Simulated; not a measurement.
Crystal: GeRh.

```
CELL_PARAMETERS angstrom
4.90839 0.00000 0.00000
0.00000 4.90839 0.00000
0.00000 0.00000 4.90839
ATOMIC_POSITIONS crystal
Rh 0.11779 0.11779 0.11779
Rh 0.38221 0.88221 0.61779
Rh 0.61779 0.38221 0.88221
Rh 0.88221 0.61779 0.38221
Ge 0.83372 0.83372 0.83372
Ge 0.66628 0.16628 0.33372
Ge 0.33372 0.66628 0.16628
Ge 0.16628 0.33372 0.66628
```

The cell is a database's computed one.

| Quantity | Value |
| --- | --- |
| Program | unnamed code |
| Task | single point |
| Functional | PBEsol |
| Potentials or basis | built-in PAW |
| Cutoff | 420 eV (not typed: the program's choice for these potentials) |
| k mesh | 6 × 6 × 6 |
| Occupations | fermi-dirac, width 0.05 eV |
| Spin | no spin polarisation |

On this cell: pressure -2.9 GPa; largest force 0.088 eV/Å; band gap on the k mesh none (metal or under the smearing width).

The same run follows on a disturbed copy (atoms moved at random, drawn with an rms of 0.05 Å):

```
Rh Ge
1.0
     4.90839    0.00000    0.00000
     0.00000    4.90839    0.00000
     0.00000    0.00000    4.90839
Rh Ge
4 4
Direct
  0.12156 0.11984 0.12949
  0.38246 0.88162 0.61191
  0.62088 0.37995 0.87668
  0.88623 0.61363 0.38651
  0.84239 0.84136 0.84085
  0.67603 0.15815 0.33926
  0.33273 0.67441 0.16646
  0.16942 0.33700 0.66757
```

What does the disturbed cell give?

The energy (extrapolated to zero smearing) moves by +10.7 meV/atom; pressure -3.0 GPa; largest force 0.894 eV/Å; band gap on the k mesh none (metal or under the smearing width).

Forces in eV/Å, atoms in the order of the input:
```
Rh   0.215  0.355 -0.406
Rh   0.108  0.004  0.702
Rh   0.072  0.167  0.479
Rh  -0.267  0.325 -0.099
Ge  -0.427 -0.380 -0.374
Ge  -0.260  0.432 -0.138
Ge   0.431 -0.707 -0.336
Ge   0.128 -0.194  0.173
```

Stress tensor (GPa, compression positive):
```
-2.56  0.12  0.27
 0.12 -3.25 -0.04
 0.27 -0.04 -3.18
```

Caveats: the PAW data sets come from PBE, with cores solved anew for the run's functional, which leaves a small shift of forces and pressure.

Of two timed runs behind this (PBEsol single point; inputs of 8 atoms), the shorter needed 4.5 s of wall time and the longer 21 s, on 4 threads of Arm Neoverse V2. Launch command: `dft run input.yaml --threads 4 --pin off --max-ram 11264MiB --backend cpu --events-out ev --progress --plain --runs-dir out`. The hosts were shared, and the program was a development build.
